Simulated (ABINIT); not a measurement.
The system is CdO2.

```
CELL_PARAMETERS angstrom
2.71467 -5.95232 0.00000
2.71467 5.95232 0.00000
-2.44315 0.00000 2.71491
ATOMIC_POSITIONS crystal
Cd 0.11661 0.82320 0.93899
Cd 0.82320 0.11661 0.93899
O 0.22258 0.69969 0.42349
O 0.69969 0.22258 0.42349
O 0.66833 0.66833 0.82474
O 0.04660 0.04660 0.63029
```

The cell comes from a database or a generator and needn't be the stable form of this composition.

```yaml
Program: ABINIT 10.8.3 (patched build)
Task: single point
Functional: PBE
Potentials_or_basis: JTH PAW PBE v2.0
Cutoff: 626 eV
k_mesh: 7 × 7 × 10
Occupations: fermi-dirac, width 0.05 eV
Spin: no spin polarisation
```

On this cell: pressure -3.9 GPa; largest force 1.827 eV/Å; band gap on the k mesh none (metal or under the smearing width).

The same run follows on a disturbed copy (atoms moved at random, drawn with an rms of 0.05 Å):

```xyz
6
Lattice="2.7147 -5.9523 0.0000 2.7147 5.9523 0.0000 -2.4432 0.0000 2.7149" Properties=species:S:1:pos:R:3 pbc="T T T"
Cd    0.2387    4.2166    2.5659
Cd    0.2164   -4.1974    2.5649
O     1.4785    2.8114    1.1493
O     1.4402   -2.8458    1.0955
O     1.5916    0.0269    2.2010
O    -1.3676   -0.0114    1.7110
```

Task: What changes?

Result: The energy (extrapolated to zero smearing) moves by +12.3 meV/atom; pressure -3.7 GPa; largest force 1.526 eV/Å; band gap on the k mesh none (metal or under the smearing width).

Forces in eV/Å, atoms in the order of the input:
```
Cd  -0.245 -0.278  0.028
Cd   0.354  0.174  0.051
O   -0.206  0.205 -0.524
O    0.092  0.030  0.084
O   -0.047 -0.257  1.503
O    0.052  0.126 -1.142
```

Stress tensor (GPa, compression positive):
```
-1.62 -0.11 -1.75
-0.11 -2.22 -0.04
-1.75 -0.04 -7.31
```

Caveats: forces of over 1 eV/Å show positions far from the minimum, so gaps and moduli don't describe the material at rest (some runs).

Of two timed runs behind this (PBE single point; inputs of 6 atoms), the shorter took 4.7 min of wall time and the longer 10 min, on 4 MPI ranks of Arm Neoverse V2. Launch command: `mpirun --bind-to none -np 4 abinit run.abi > log 2>&1`. The hosts were shared with other jobs, which can slow a run.
